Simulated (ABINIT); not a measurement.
# BiO (R3m) in ABINIT: settings compared, part 2 of 2

ABINIT 10.8.3 (patched build).

## Step 3: Single point, WC

File run.abi:

```
# Pseudopotentials
pp_dirpath "./"
pseudos "Bi.GGA_PBE-JTH.xml, O.GGA_PBE-JTH.xml"

# Structure
acell 3*1.0
rprim
     3.7792605227     2.1819570802     5.9003460906
    -3.7792605227     2.1819570802     5.9003460906
     0.0000000000    -4.3639141604     5.9003460906
ntypat 2
znucl 83 8
natom 2
typat 1 2
xred
     0.0072720000     0.0072720000     0.0072720000
     0.2677280000     0.2677280000     0.2677280000

# Plane-wave basis
ecut 28.0
pawecutdg 50.0
pawxcdev 0

# k points
kptopt 1
ngkpt 8 8 8
nshiftk 1
shiftk 0.0 0.0 0.0

# Exchange and correlation
ixc 23

# Bands and occupations
nband 15
occopt 3
tsmear 0.00183747

# SCF cycle
nstep 100
tolvrs 1.0e-9

# Output
iomode 3
prtwf 0
prtden 0
prteig 0
prtebands 0
enunit 2
```

Potentials or basis: JTH PAW PBE v2.0.

Started as:

```
$ abinit run.abi > log 2>&1
```

run.abo:

```text
.Version 10.8.3 of ABINIT
 Symmetries : space group R3 m (#160); Bravais hR (rhombohedral)
================================================================================
 Values of the parameters that define the memory need of the present run
     intxc =       0    ionmov =       0      iscf =      17    lmnmax =      18
     lnmax =       6     mgfft =      36  mpssoang =       3    mqgrid =    3001
     natom =       2  nloc_mem =       2    nspden =       1   nspinor =       1
    nsppol =       1      nsym =       6    n1xccc =       1    ntypat =       2
    occopt =       3   xclevel =       2
       mpw =        2081          nfft =       46656          nkpt =          65
 PAW method is used; the additional fine FFT grid is defined by:
   mgfftf=        48    nfftf =    110592
================================================================================
================================================================================

--------------------------------------------------------------------------------
------------- Echo of variables that govern the present computation ------------
--------------------------------------------------------------------------------
 -outvars: echo values of preprocessed input variables --------
            acell      1.0000000000E+00  1.0000000000E+00  1.0000000000E+00 Bohr
              amu      2.08980370E+02  1.59994000E+01
             ecut      2.80000000E+01 Hartree
           enunit           2
                       outvar_i_n : Printing only first  50 k-points.
              ixc          23
                       outvar_i_n : Printing only first  50 k-points.
         kptrlatt        8    0    0      0    8    0      0    0    8
          kptrlen      5.87103157E+01
            natom           2
            nband          15
            ngfft          36      36      36
          ngfftdg          48      48      48
             nkpt          65
            nstep         100
             nsym           6
           ntypat           2
                       prtocc : prtvol=0, do not print more k-points.
           occopt           3
        pawecutdg      5.00000000E+01 Hartree
         pawxcdev           0
           prtden           0
        prtebands           0
           prteig           0
            prtwf           0
            rprim      3.7792605227E+00  2.1819570802E+00  5.9003460906E+00
                      -3.7792605227E+00  2.1819570802E+00  5.9003460906E+00
                       0.0000000000E+00 -4.3639141604E+00  5.9003460906E+00
          spgroup         160
           tolvrs      1.00000000E-09
           tsmear      1.83747000E-03 Hartree
            typat      1  2
           useylm           1
                       outvars : Printing only first  50 k-points.
           xangst     -2.2532492345E-19  1.4789576896E-18  6.8116722602E-02
                       5.4913325730E-17 -4.1939805946E-17  2.5078044429E+00
            xcart     -4.2580239466E-19  2.7948249852E-18  1.2872195031E-01
                       1.0377114629E-16 -7.9254747012E-17  4.7390635744E+00
             xred      7.2720000000E-03  7.2720000000E-03  7.2720000000E-03
                       2.6772800000E-01  2.6772800000E-01  2.6772800000E-01
            znucl       83.00000    8.00000

================================================================================

 chkinp: Checking input parameters for consistency.

================================================================================
== DATASET  1 ==================================================================

--- !DatasetInfo
iteration_state: {dtset: 1, }
dimensions: {natom: 2, nkpt: 65, mband: 15, nsppol: 1, nspinor: 1, nspden: 1, mpw: 2081, }
cutoff_energies: {ecut:  28.0, pawecutdg:  50.0, }
electrons: {nelect:   2.10000000E+01, charge:   0.00000000E+00, occopt:   3.00000000E+00, tsmear:   1.83747000E-03, }
meta: {optdriver: 0, ionmov: 0, optcell: 0, iscf: 17, paral_kgb: 0, }
...
[... 111 lines left out ...]
 Atom  Sphere_radius  Integrated_density
    1        2.41231         12.03410512
    2        1.41465          4.43356545

================================================================================

 ----iterations are completed or convergence reached----

 Mean square residual over all n,k,spin=   42.663E-09; max=  19.957E-06
 reduced coordinates (array xred) for    2 atoms
       0.007272000000      0.007272000000      0.007272000000
       0.267728000000      0.267728000000      0.267728000000
 rms dE/dt=  3.9554E-03; max dE/dt=  3.8696E-03; dE/dt below (all hartree)
    1      -0.004039308361     -0.004039308361     -0.004039308361
    2       0.003869623497      0.003869623497      0.003869623497

 cartesian coordinates (angstrom) at end:
    1     -0.00000000000000     0.00000000000000     0.06811672260217
    2      0.00000000000000    -0.00000000000000     2.50780444290885

 cartesian forces (hartree/bohr) at end:
    1     -0.00000000000000    -0.00000000000000     0.00067020914845
    2      0.00000000000000     0.00000000000000    -0.00067020914845
 frms,max,avg= 3.8694543E-04 6.7020915E-04   0.000E+00  0.000E+00  1.438E-05 h/b

 cartesian forces (eV/Angstrom) at end:
    1     -0.00000000000000    -0.00000000000000     0.03446354007806
    2      0.00000000000000     0.00000000000000    -0.03446354007806
 frms,max,avg= 1.9897534E-02 3.4463540E-02   0.000E+00  0.000E+00  7.394E-04 e/A
 length scales=  1.000000000000  1.000000000000  1.000000000000 bohr
              =  0.529177210544  0.529177210544  0.529177210544 angstroms
 Fermi (or HOMO) energy (hartree) =   0.24127   Average Vxc (hartree)=  -0.34569
 Eigenvalues (hartree) for nkpt=  65  k points:
 kpt#   1, nband= 15, wtk=  0.00195, kpt=  0.0000  0.0000  0.0000 (reduced coord)
  -0.63111   -0.63111   -0.63044   -0.62964   -0.62964   -0.47780   -0.13926    0.08129
   0.08129    0.09076    0.31680    0.31680    0.32803    0.43398    0.60595
      occupation numbers for kpt#   1
   2.00000    2.00000    2.00000    2.00000    2.00000    2.00000    2.00000    2.00000
   2.00000    2.00000    0.00000    0.00000    0.00000    0.00000    0.00000
 prteigrs : prtvol=0 or 1, do not print more k-points.

 Fermi (or HOMO) energy (eV) =   6.56536   Average Vxc (eV)=  -9.40669
 Eigenvalues (   eV  ) for nkpt=  65  k points:
 kpt#   1, nband= 15, wtk=  0.00195, kpt=  0.0000  0.0000  0.0000 (reduced coord)
 -17.17340  -17.17340  -17.15515  -17.13344  -17.13344  -13.00170   -3.78948    2.21215
   2.21215    2.46971    8.62070    8.62070    8.92625   11.80929   16.48873
 prteigrs : prtvol=0 or 1, do not print more k-points.

--- !EnergyTerms
iteration_state     : {dtset: 1, }
comment             : Components of total free energy in Hartree
kinetic             :  1.21965985772120E+01
hartree             :  2.42626224106020E+01
xc                  : -5.39875296329679E+00
Ewald energy        : -6.37006774538835E+01
psp_core            :  2.34191499190188E+00
local_psp           : -7.89677247143302E+01
PAW spherical_terms :  2.09742319305424E+01
internal            : -8.82917872212523E+01
'-kT*entropy'       : -3.99839002396739E-04
total_energy        : -8.82921870602547E+01
total_energy_eV     : -2.40255280459900E+03
...

--- !EnergyTermsDC
iteration_state     : {dtset: 1, }
comment             : '"Double-counting" decomposition of free energy'
band_energy         : -6.91865402055948E+00
Ewald energy        : -6.37006774538835E+01
psp_core            :  2.34191499190188E+00
xc_dc               : -2.30567850638301E+01
PAW spherical_terms :  3.04241569301854E+00
internal            : -8.82917858533526E+01
'-kT*entropy'       : -3.99839002396739E-04
total_energy_dc     : -8.82921856923550E+01
total_energy_dc_eV  : -2.40255276737655E+03
...

--- !EnergyTermsWithPAWCore
iteration_state     : {dtset: 1, }
comment             : 'Components of total free energy, including PAW core contributions'
Total energy        : -2.16046726565090E+04
Total energy DC     : -2.16046726551411E+04
Total energy (eV)   : -5.87893092374250E+05
Total energy DC (eV): -5.87893092337027E+05
...

 Cartesian components of stress tensor (hartree/bohr^3)
  sigma(1 1)=  1.17065754E-04  sigma(3 2)=  0.00000000E+00
  sigma(2 2)=  1.17065753E-04  sigma(3 1)=  0.00000000E+00
  sigma(3 3)=  1.12617324E-04  sigma(2 1)=  0.00000000E+00

-Cartesian components of stress tensor (GPa)         [Pressure= -3.4006E+00 GPa]
- sigma(1 1)=  3.44419338E+00  sigma(3 2)=  0.00000000E+00
- sigma(2 2)=  3.44419337E+00  sigma(3 1)=  0.00000000E+00
- sigma(3 3)=  3.31331605E+00  sigma(2 1)=  0.00000000E+00

== END DATASET(S) ==============================================================
================================================================================

 -outvars: echo values of variables after computation  --------
            acell      1.0000000000E+00  1.0000000000E+00  1.0000000000E+00 Bohr
           etotal     -8.8292185692E+01
            fcart     -2.0214995923E-22 -3.6036078011E-20  6.7020914845E-04
                       2.0214995923E-22  3.6036078011E-20 -6.7020914845E-04
            rprim      3.7792605227E+00  2.1819570802E+00  5.9003460906E+00
                      -3.7792605227E+00  2.1819570802E+00  5.9003460906E+00
                       0.0000000000E+00 -4.3639141604E+00  5.9003460906E+00
           strten      1.1706575369E-04  1.1706575308E-04  1.1261732356E-04
                       0.0000000000E+00  0.0000000000E+00  0.0000000000E+00
           xangst     -2.2532492345E-19  1.4789576896E-18  6.8116722602E-02
                       5.4913325730E-17 -4.1939805946E-17  2.5078044429E+00
             xred      7.2720000000E-03  7.2720000000E-03  7.2720000000E-03
                       2.6772800000E-01  2.6772800000E-01  2.6772800000E-01
 Calculation completed.
```

Results:

```yaml
Free_energy: -2402.5528 eV
Pressure: -3.4 GPa
Largest_force: 0.034 eV/Å
Band_gap_on_the_k_mesh: none (metal or under the smearing width)
Valence_electrons_inside_the_program's_atomic_spheres: Bi 12.03; O 4.43
```

Forces in eV/Å, atoms in the order of the input:
```
Bi   0.000  0.000  0.034
O    0.000  0.000 -0.034
```

Levels at points of the mesh, in eV from the Fermi level:
```csv
k point,band 7,band 8,band 9,band 10,band 11,band 12,band 13,band 14
"(0.00, 0.00, 0.00)",-10.35,-4.35,-4.35,-4.10,2.06,2.06,2.36,5.24
"(0.50, 0.00, 0.00)",-11.51,-4.88,-4.69,-4.58,0.19,2.46,2.78,6.57
"(0.50, 0.50, 0.00)",-11.56,-5.75,-5.46,-2.76,-1.99,3.15,3.16,4.46
"(0.50, 0.50, 0.50)",-11.12,-5.17,-4.89,-4.89,0.40,2.26,2.26,6.27
```

Caveat: the PAW data sets were made with another functional, which shifts forces and pressure a little; spin-orbit coupling is left out, which moves the levels of the heavy elements; an odd number of electrons without spin polarisation forces a metal; a magnetic or distorted state may lie lower.
